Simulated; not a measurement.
Here is a calculation.

input.yaml

```yaml
crystal:
  lattice:
    - [3.9924001523, 0.0, 0.0]
    - [-1.9962000762, 3.457519954, 0.0]
    - [0.0, 0.0, 7.03236271]
  atoms:
    - { symbol: Hf, position: [0.0, 0.0, 0.0] }
    - { symbol: Te, position: [0.6666666667, 0.3333333333, 0.75269935] }
    - { symbol: Te, position: [0.3333333333, 0.6666666667, 0.24730065] }
hamiltonian:
  xc: pbe
  pseudopotentials: { kind: paw }
kpoints:
  mp_grid: { grid: [8, 8, 4] }
scf:
  occupations: { method: gaussian, width: 0.016 }
output:
  forces: true
  stress: true
  eigenvalues: true
```

Potentials or basis: built-in PAW.

Command:

```bash
$ dft run input.yaml --threads 2 --pin off --max-ram 5632MiB --backend cpu --events-out ev --progress --plain --runs-dir out
```

Problem. What does it give for the band gap on the k mesh?

Solution. None (metal or under the smearing width).

Problem. What does it give for the largest force?

Solution. 0.223 eV/Å.

Problem. What does it give for the pressure?

Solution. 0.7 GPa.

Stress tensor (GPa, compression positive):
```
0.27 0.00 0.00
0.00 0.27 0.00
0.00 0.00 1.48
```

Caveat: this functional lacks dispersion, which binds the layers, so the pressure and a relaxed spacing across them are unreliable. Spin-orbit coupling is left out, which matters for the levels of Hf, Te.

The PBE single point behind this (3 atoms in its input) took 6.3 s on 2 threads of Intel Xeon at 2.5 GHz (Skylake/Cascade Lake), with a peak memory of 0.45 GiB. The host was shared, so the time is rough. The program was a development build.
